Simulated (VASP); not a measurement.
**CeSb under changes of volume**

One of the cells (33.408 Å³/atom); the others are scaled copies at fixed shape and fractional positions:

```
Ce Sb
1.0
     0.00000    3.22069    3.22069
     3.22069    0.00000    3.22069
     3.22069    3.22069    0.00000
Ce Sb
1 1
Direct
  0.00000 0.00000 0.00000
  0.50000 0.50000 0.50000
```

| Property | Result |
| --- | --- |
| Program | VASP 6.6.1 |
| Functional | PBE |
| Potentials or basis | VASP PAW PBE potentials, release 64 (Ce, Sb) |
| Cutoff | 520 eV |
| k mesh | 7 × 7 × 7 |
| Occupations | fermi-dirac, width 0.05 eV |
| Spin | collinear spin, ferromagnetic start |
| Starting moments | [1.0, 0.0] μB |

```tsv
volume (Å³/atom)	energy over the lowest point (meV/atom)	pressure (GPa)	moment (μB per cell)
30.787	?	?	?
31.443	0.00	1.9	0.81
32.098	11.74	0.3	0.83
33.408	18.08	-1.6	0.88
34.063	26.79	-2.4	0.90
34.718	38.63	-3.2	0.92
```

Task: What does the run at 30.787 Å³/atom give?

Result: Energy over the lowest point 10.26 meV/atom; pressure 3.0 GPa; moment 0.77 μB per cell.

The energies don't lie on one smooth curve, so no fit is given. The run at 31.443 Å³/atom lies farthest off, from a change of basis, grid or state.

Energies are extrapolated to zero smearing.

Caveats: the magnetic or orbital state may not be the lowest; without U or exact exchange the f levels are misplaced, which can close gaps and shift moments and volumes.

Time and hardware: 6 timed runs behind this (PBE equation of state; inputs of 2 atoms) took 79 s to 2.1 min of wall time each (median 1.8 min), on one MPI rank of Intel Xeon Platinum 8559C (Emerald Rapids). Launch command: `mpirun -np 1 vasp_std > vasp.out`. The hosts were shared with other jobs, which can slow a run.
